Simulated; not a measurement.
KNbO3, space group P4mm, a scan of the Hubbard U

With the program's Python interface.

Notebook, run cell by cell (the value of a cell's last expression is shown):

```python
import dft as az
import numpy as np
```

```python
config = {
    "width_ev": 0.01,
    "xc": "lda",
    "mesh": (6, 6, 6),
}


def count_gap(report):
    # lowest empty less highest filled band, counting bands; zero where they overlap
    return max(report.get("gap_by_band_count_ev") or 0.0, 0.0)
```

```python
vectors = np.array([
    [3.996, 0.0, 0.0],
    [0.0, 3.996, 0.0],
    [0.0, 0.0, 4.063],
])
cell = (
    az.Lattice.of(vectors)
    .atom("K", [0.0, 0.0, 0.018])
    .atom("Nb", [0.5, 0.5, 0.5])
    .atom("O", [0.5, 0.5, 0.044])
    .atom("O", [0.5, 0.0, 0.54])
    .atom("O", [0.0, 0.5, 0.54])
)
```

```python
len(cell.resolved().sites)
```

    5

```python
calc = (
    cell.calculation()
    .occupations(az.OccupationsMethod.COLD, width=config["width_ev"])
    .basis(31 * az.Ry)
    .functional(config["xc"])
    .kpoints(*config["mesh"])
    .band_table()
)
rows = []
for u in [0.0, 1.5, 3.0, 4.5, 6.0]:
    r = calc.hubbard("Nb", "d", u_eff=u).run(threads=1, pin="off").report
    shell = r["hubbard"]["n_scf"]
    rows.append((u, count_gap(r), sum(shell) / len(shell), r["n_iterations"]))
lines = [",".join(["U_eff eV", "gap by band count eV", "Nb d occupation (projector)", "iterations"])] + [",".join(f"{v:.4f}" if isinstance(v, float) else str(v) for v in row) for row in rows]
print("\n".join(lines))
with open("plus_u.csv", "w") as handle:
    handle.write("\n".join(lines) + "\n")
print("eigenvalues of the first occupation matrix at the last U, by spin:")
for channel in r["hubbard"]["n_eig"][0]:
    print("  ", " ".join(f"{n:.3f}" for n in channel))
```

    U_eff eV,gap by band count eV,Nb d occupation (projector),iterations
    0.0000,1.5073,3.2165,10
    1.5000,1.6445,3.1609,10
    3.0000,1.7988,3.1015,9
    4.5000,1.9728,3.0382,10
    6.0000,2.1708,2.9705,10
    eigenvalues of the first occupation matrix at the last U, by spin:
       0.255 0.271 0.271 0.342 0.347

From U = 0 to 6 eV the gap on the mesh goes from 1.51 eV to 2.17 eV.

What to keep in mind:
- No spin polarisation was allowed.
- Semilocal gaps usually lie well under measured ones.
- In a crystal with a gap the Fermi level's place inside it depends on smearing and mesh.
- The starting cell is as deposited in a crystallographic database; the results hold for this polymorph, which needn't be the stable one.
- Levels are Kohn-Sham eigenvalues on this mesh, without spin-orbit coupling.
- Shell occupations and the effect of U depend on the projectors; a run with no .spin step is spin-unpolarised, and each U may end in a state that isn't the lowest.
- Hardware and time: 51 s on 1 thread of Arm Neoverse V1 (shared host), peak memory 0.45 GiB.
